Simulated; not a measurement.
NMR crystallography of SbAsO₃: given against relaxed positions

Start: an entry of the Crystallography Open Database (COD).

Space group P2_1/c (No. 14); a = 4.5800, b = 13.1600, c = 6.7990 Å, β = 127.15°.

| site | Wyckoff | site symmetry | x | y | z |
| --- | --- | --- | --- | --- | --- |
| Sb | 4e | 1 | 0.3278 | 0.6466 | 0.3332 |
| As | 4e | 1 | 0.2201 | 0.9034 | 0.2572 |
| O9 | 4e | 1 | 0.3663 | 0.7865 | 0.4296 |
| O13 | 4e | 1 | 0.5136 | 0.5975 | 0.6634 |
| O17 | 4e | 1 | 0.8369 | 0.8598 | 0.9556 |

One atom of each set is listed.

Computed with an electronic-structure code: DFT, PBE, plane waves and PAW, scalar-relativistic, 420 eV cutoff, Γ-centred 6×2×4 k-points, Fermi–Dirac smearing 0.02 eV.

The largest force at the start is 2.3 eV/Å. Relaxing the ions at fixed cell moves them by 0.113 Å at most (atom 16, O) and 0.083 Å rms.

| site | moved (Å) | first shell before | first shell after | V_zz before (10²¹ V/m²) | η before |
| --- | --- | --- | --- | --- | --- |
| Sb | 0.028 | 3 O at 1.93–1.97 Å | 3 O at 2.02–2.04 Å | -39.5 | 0.26 |
| As | 0.064 | 3 O at 1.80–1.81 Å | 3 O at 1.80–1.82 Å | -25.6 | 0.07 |
| O9 | 0.082 | 1 As at 1.80 Å, 1 Sb at 1.93 Å, angle 132° | 1 As at 1.80 Å, 1 Sb at 2.02 Å, angle 130° | 10.61 | 0.47 |
| O13 | 0.113 | 1 As at 1.80 Å, 1 Sb at 1.97 Å, angle 120° | 1 As at 1.81 Å, 1 Sb at 2.04 Å, angle 117° | 9.80 | 0.65 |
| O17 | 0.102 | 1 As at 1.81 Å, 1 Sb at 1.95 Å, angle 126° | 1 As at 1.82 Å, 1 Sb at 2.04 Å, angle 124° | 10.33 | 0.52 |

Task: What are V_zz and η after the relaxation?

Result: 

| site | V_zz after | η after | change of V_zz |
| --- | --- | --- | --- |
| Sb | -34.4 | 0.26 | +5.12 |
| As | -24.9 | 0.09 | +0.70 |
| O9 | 10.55 | 0.56 | -0.06 |
| O13 | 9.63 | 0.70 | -0.17 |
| O17 | 9.64 | 0.73 | -0.69 |

The largest change of V_zz is on Sb, from -39.5 to -34.4. In per cent, |V_zz| changes by -13 on Sb, -3 on As, -7 to -1 on O (all sites that start above 0.5). Where |V_zz| stays above 0.1, η moves most on O17, from 0.52 to 0.73.

Without spin–orbit coupling (the program notes it for Sb) the gradients can shift by some per cent, and by up to a factor of two, as the program warns. With these PAW files V_zz is typically within 2 to 3 % of all-electron values, but misses above 10 % occur on Sb.

Time and hardware: of two timed runs behind this (inputs of 20 atoms), the shorter took 1.8 min of wall time and the longer 9.8 min, on one thread of Arm Neoverse V1. Launch command: `dft run input.yaml --threads 1 --pin off --max-ram 3072MiB --backend cpu --events-out ev --progress --plain --runs-dir out`. The hosts were shared with other jobs. The program was a development build.
